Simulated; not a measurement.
BaFeO3:

```
CELL_PARAMETERS angstrom
4.02000 0.00000 0.00000
0.00000 4.02000 0.00000
0.00000 0.00000 4.02000
ATOMIC_POSITIONS crystal
Ba 0.00000 0.00000 0.00000
Fe 0.50000 0.50000 0.50000
O 0.50000 0.00000 0.50000
O 0.00000 0.50000 0.50000
O 0.50000 0.50000 0.00000
```

| Item | Value |
| --- | --- |
| Program | unnamed code |
| Task | relaxation of cell and atoms |
| Functional | PBEsol |
| Potentials or basis | built-in PAW |
| Cutoff | 420 eV (not typed: the program's choice for these potentials) |
| k mesh | 7 × 7 × 7 |
| Occupations | fermi-dirac, width 0.05 eV |
| Spin | collinear spin, ferromagnetic start |
| Starting moments | [0.0, 3.0, 0.0, 0.0, 0.0] μB |

At the start: volume 12.99 Å³/atom.

Problem. How do energy, volume and symmetry change on relaxing?

Solution. It ends after 7 steps and the volume is 11.82 Å³/atom (-9.0 %); space group Pm-3m (No. 221, to 0.05 Å); moment 3.76 μB per cell.

Step by step:
| step | energy change (eV) | largest force (eV/Å) | volume (Å³) |
| --- | --- | --- | --- |
| 1 | 0.0000 | 0.0000 | 64.96 |
| 2 | -0.2514 | 0.0000 | 59.97 |
| 3 | -0.2584 | 0.0000 | 59.19 |
| 4 | -0.2581 | 0.0000 | 59.28 |
| 5 | -0.2435 | 0.0000 | 59.28 |
| 6 | -0.2444 | 0.0000 | 59.11 |
| 7 | -0.2440 | 0.0000 | 59.11 |

Final structure:
```
CELL_PARAMETERS angstrom
3.89550 0.00000 0.00000
0.00000 3.89550 0.00000
0.00000 0.00000 3.89550
ATOMIC_POSITIONS crystal
Ba 0.00000 0.00000 0.00000
Fe 0.50000 0.50000 0.50000
O 0.50000 0.00000 0.50000
O 0.00000 0.50000 0.50000
O 0.50000 0.50000 0.00000
```

Caveat: the plane-wave basis is chosen anew once the cell has moved, so the energies of steps on either side of that aren't comparable; the pressure holds a Pulay correction of +0.7 GPa for the finite cutoff; a cell with one magnetic atom can't hold antiferromagnetic order, which such compounds often take; the PAW data sets come from PBE, with cores solved anew for the run's functional, which leaves a small shift of forces and pressure.

The PBEsol cell relaxation behind this (5 atoms in its input) took 7.6 s (wall time) on 2 threads of AMD EPYC 9R45 (Zen 5), with a peak memory of 0.47 GiB. The command was `dft run input.yaml --threads 2 --pin off --max-ram 5632MiB --backend cpu --events-out ev --progress --plain --runs-dir out`. The host was shared with other jobs. The program was a development build.
